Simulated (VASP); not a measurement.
**GaP: relaxation of cell and atoms with PBE**

GaP:

```
Ga P
1.0
     3.84172    0.00000    0.00000
    -1.92086    3.32703    0.00000
     0.00000    0.00000    6.33293
Ga P
2 2
Direct
  0.66667 0.33333 0.50005
  0.33333 0.66667 0.00005
  0.66667 0.33333 0.87395
  0.33333 0.66667 0.37395
```

Measurements of this composition are mostly on another form, of space group No. 216.

- Program: VASP 6.6.1
- Task: relaxation of cell and atoms
- Functional: PBE
- Potentials or basis: VASP PAW PBE potentials, release 64 (Ga_d, P)
- Cutoff: 600 eV
- k mesh: 9 × 9 × 4
- Occupations: gaussian, width 0.03 eV
- Spin: no spin polarisation
- Further INCAR settings: ALGO = Normal; EDIFF = 1e-06; IBRION = 2; EDIFFG = -0.01; NSW = 90; ISIF = 3

The relaxed volume is 20.86 Å³/atom and the relaxed cell is a = 3.881 Å, b = 3.881 Å, c = 6.397 Å, α = 90.00°, β = 90.00°, γ = 120.00°. The space group after relaxing (to 0.05 Å) is P6_3mc (No. 186), the energy gained by relaxing is 4.6 meV/atom and the ionic steps are 3. The pressure after relaxing is 0.0 GPa, the largest force after relaxing is 0.010 eV/Å and the band gap on the k mesh is 1.29 eV, direct.

Forces on the atoms (eV/Å):
```
Ga   0.000  0.000 -0.010
Ga   0.000  0.000 -0.010
P    0.000  0.000  0.010
P    0.000  0.000  0.010
```

The path:
```csv
step,energy change (eV),largest force (eV/Å),pressure (GPa),volume (Å³)
1,0.0000,0.0021,2.39,80.94
2,-0.0149,0.0145,-0.90,84.53
3,-0.0184,0.0095,-0.05,83.44
```

Final structure:
```
CELL_PARAMETERS angstrom
3.88094 0.00000 0.00000
-1.94047 3.36099 0.00000
0.00000 0.00000 6.39716
ATOMIC_POSITIONS crystal
Ga 0.66667 0.33333 0.50007
Ga 0.33333 0.66667 0.00007
P 0.66667 0.33333 0.87393
P 0.33333 0.66667 0.37393
```

Levels at points of the mesh, in eV from the valence-band top:
| k point | band 15 | band 16 | band 17 | band 18 | band 19 | band 20 | band 21 | band 22 |
| --- | --- | --- | --- | --- | --- | --- | --- | --- |
| (0.00, 0.00, 0.00) | -1.19 | -0.18 | 0.00 | 0.00 | 1.29 | 1.59 | 3.67 | 3.67 |
| (0.00, 0.00, 0.50) | -0.67 | -0.67 | -0.67 | -0.67 | 2.04 | 2.04 | 4.42 | 4.42 |

Run time: 36 s on 2 MPI ranks on Intel(R) Xeon(R) 6975P-C (Granite Rapids), with other jobs on the host, peak memory 0.26 GiB a rank.

Caveat: an odd mesh through Γ misses points on the zone boundary, where band edges often lie.
